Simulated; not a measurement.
MgTe: the effect of functional

MgTe:

```xyz
4
Lattice="4.4589 0.0000 0.0000 -2.2295 3.8615 0.0000 0.0000 0.0000 7.2309" Properties=species:S:1:pos:R:3 pbc="T T T"
Te    2.2295    1.2872    6.3994
Te    0.0000    2.5744    2.7839
Mg    2.2295    1.2872    3.6155
Mg    0.0000    2.5744    0.0000
```

The cell isn't the ideal one: volume scaled by 0.96.

Alike in all runs:

| Property | Result |
| --- | --- |
| Program | unnamed code |
| Task | single point |
| Potentials or basis | built-in PAW |
| k mesh | 7 × 7 × 4 |
| Occupations | fermi-dirac, width 0.05 eV |
| Spin | no spin polarisation |

| functional | cutoff | gap on the mesh (eV) | pressure (GPa) | largest force (eV/Å) |
| --- | --- | --- | --- | --- |
| PBEsol | 420 eV (not typed: the program's choice for these potentials) | ? | ? | ? |
| r2SCAN | 500 eV (not typed: the program's choice for these potentials) | 3.48 | 3.7 | 0.27 |
| LDA | 420 eV (not typed: the program's choice for these potentials) | 2.51 | 1.6 | 0.24 |

Question: What does the run with functional PBEsol give?

Answer: gap on the mesh 2.62 eV; pressure 3.0 GPa; largest force 0.25 eV/Å.

Caveats: odd divisions of the mesh miss points on the zone boundary, where band edges often lie, so the gap on the mesh can be too wide; spin-orbit coupling is left out, which moves the levels of the heavy elements; the PAW data sets come from PBE, with cores solved anew for the run's functional, which leaves a small shift of forces and pressure.

A k mesh can miss the band edges.

Runs at the PBE level aren't shown here.

Wall-clock times with 4 atoms in the input: LDA single point, 6.2 s; PBEsol single point, 11 s; r2SCAN single point, 19 s. They ran on one thread of Intel Xeon at 2.3 GHz. Launch command: `dft run input.yaml --threads 1 --pin off --max-ram 3584MiB --backend cpu --events-out ev --progress --plain --runs-dir out`. The times give a sense of scale, and aren't a controlled comparison. The hosts were shared with other jobs. The program was a development build.
